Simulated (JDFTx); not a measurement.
The system is Li2O.

```
O Li
1.0
     0.00000    2.32685    2.32685
     2.32685    0.00000    2.32685
     2.32685    2.32685    0.00000
O Li
1 2
Direct
  0.00000 0.00000 0.00000
  0.25000 0.25000 0.25000
  0.75000 0.75000 0.75000
```

The cell comes from a database or a generator and needn't be the stable form of this composition.

| Property | Result |
| --- | --- |
| Program | JDFTx 1.7.0 (patched build) |
| Task | relaxation of cell and atoms |
| Functional | LDA |
| Potentials or basis | PseudoDojo-SR-LDA-0.4.1-standard with smoothed tails |
| Cutoff | 1143 eV |
| Density cutoff | 9143 eV |
| k mesh | 10 × 10 × 10 |
| Occupations | fermi-dirac, width 0.05 eV |
| Spin | no spin polarisation |

At the start: pressure -8.2 GPa; volume 8.40 Å³/atom.

Problem. Where does the relaxation end?

Solution. Over 6 steps the energy falls by 23.7 meV/atom and the volume is 7.55 Å³/atom (-10.1 %); space group Fm-3m (No. 225, to 0.05 Å).

Step by step:
```csv
step,energy change (eV),largest force (eV/Å),pressure (GPa),volume (Å³)
1,0.0000,0.0000,-8.19,25.20
2,-0.0168,0.0000,-7.32,24.85
3,-0.0706,0.0000,0.80,22.46
4,-0.0711,0.0000,-0.01,22.65
5,-0.0711,0.0000,0.00,22.64
6,-0.0711,0.0000,0.00,22.64
```

Final structure:
```
CELL_PARAMETERS angstrom
0.00000 2.24550 2.24550
2.24550 0.00000 2.24550
2.24550 2.24550 0.00000
ATOMIC_POSITIONS crystal
O 0.00000 0.00000 0.00000
Li 0.25000 0.25000 0.25000
Li 0.75000 0.75000 0.75000
```

Caveat: the plane waves are those of the starting cell, so after so large a change of volume the result is rough.

Time and hardware: the LDA cell relaxation behind this (3 atoms in its input) needed 3.4 min of wall time on one thread of Arm Neoverse V1. Launch command: `jdftx -c 1 -i Li2O.in -o Li2O.out`. The host was shared with other jobs, which can slow a run.
